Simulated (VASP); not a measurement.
Runs of VASP 6.6.1 on SnS2 (Berndtite-2T). It takes space group P-3m1 (No. 164, trigonal). The conventional cell has a = 3.639 Å, b = 3.639 Å, c = 5.868 Å, α = 90.00°, β = 90.00°, γ = 120.00°. Around Sn (site symmetry -3m) lie 6 S at 2.56 Å. S (site symmetry 3m) is surrounded by 3 Sn at 2.56 Å. 

| level | gap on the mesh (eV) | pressure (GPa) | relaxed volume (Å³/atom) |
| --- | --- | --- | --- |
| vdW-DF-cx | 1.35 | 0.0 | (b) |
| BEEF-vdW | 1.60 | 0.0 | 25.56 |
| vdW-DF2 | 0.90 | 0.1 | 25.55 |
| optB88-vdW | 1.24 | 0.0 | 23.49 |
| optPBE-vdW | 1.36 | 0.0 | 24.22 |
| optB86b-vdW | 1.31 | -0.1 | 23.11 |
| vdW-DF | (a) | 0.0 | 25.59 |
| rev-vdW-DF2 | 1.29 | 0.0 | 23.14 |

Alike in all rows: task relaxation of cell and atoms; potentials or basis VASP PAW PBE potentials, release 64 (Sn_d, S); no spin polarisation; cell relaxed; k mesh 8 × 8 × 5; cutoff (eV) 600; smearing fermi-dirac 0.05 eV.

Estimate the missing entries.

(a) 1.40; (b) 22.85.

Caveats: the PAW data sets were made with another functional, which shifts forces and pressure a little; spin-orbit coupling is left out, which moves the levels of the heavy elements; an odd mesh through Γ misses points on the zone boundary, where band edges often lie; the volume moved by +14 % from the deposited cell, more than functionals usually miss (some runs).

A k mesh can miss the band edges, and the runs leave out spin-orbit coupling on Sn.

Runs at the PBE level aren't shown here.

Time and hardware: 8 timed runs behind this (inputs of 3 atoms) took 5.3 to 25 min of wall time each (median 14 min), on one MPI rank of Intel Xeon Platinum 8259CL (Skylake/Cascade Lake). Among them: vdW-DF-cx cell relaxation, 5.3 min; optB88-vdW cell relaxation, 8.5 min; vdW-DF2 cell relaxation, 18 min; vdW-DF cell relaxation, 25 min. This isn't a like-for-like benchmark. The hosts were shared, so the times are rough.
